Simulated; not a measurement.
**NbInS2: a faulty run and its cure**

The input below was meant for crystalline NbInS2, with PBE, plane waves and PAW.

```yaml
crystal:
  lattice:
    - [3.3388606147, 0.0, 0.0]
    - [-1.6694303073, 2.891538112, 0.0]
    - [0.0, 0.0, 8.74560753]
  atoms:
    - { symbol: Nb, position: [0.6666666667, 0.3333333333, 0.5] }
    - { symbol: In, position: [0.3333333333, 0.6666666667, 0.0] }
    - { symbol: S, position: [0.3333333333, 0.6666666667, 0.67894648] }
    - { symbol: S, position: [0.3333333333, 0.6666666667, 0.32105352] }
basis:
  ecutwfc: 420
kpoints:
  mp_grid: { grid: [15, 15, 6] }
hamiltonian:
  xc: pbe
  hubbard: { sites: [{ species: S, l: f, u_eff: 4.0 }] }
scf:
  occupations: { method: gaussian, width: 0.1 }
output:
  forces: true
  stress: true
  eigenvalues: true
```

Output, shortened:

```text
Error: inconsistent input (hamiltonian.hubbard.sites[].l, hamiltonian.hubbard.sites[].shell): the file of S doesn't list 4f, and it can't be added: PBE doesn't bind the shell 4f of the free atom, whose level lies at +1.13 eV. Type an atom or ion with it (hamiltonian.pseudopotentials.projection_atoms), take another file or name another shell
```

**Question.** Which fault does the input hold?
A. A cutoff meant in rydberg typed as eV
B. A Hubbard U on a shell that the atom lacks
C. A total moment locked at a wrong value
D. Lattice vectors converted from bohr twice
E. A functional's name that the program doesn't know

**Answer.** B. The term needs an orbital to project on. The cure is the entry removed.

Fix:

```diff
 hamiltonian:
-  hubbard: { sites: [{ species: S, l: f, u_eff: 4.0 }] }
```

The mended run converges, with a pressure of 0.10 GPa, no gap.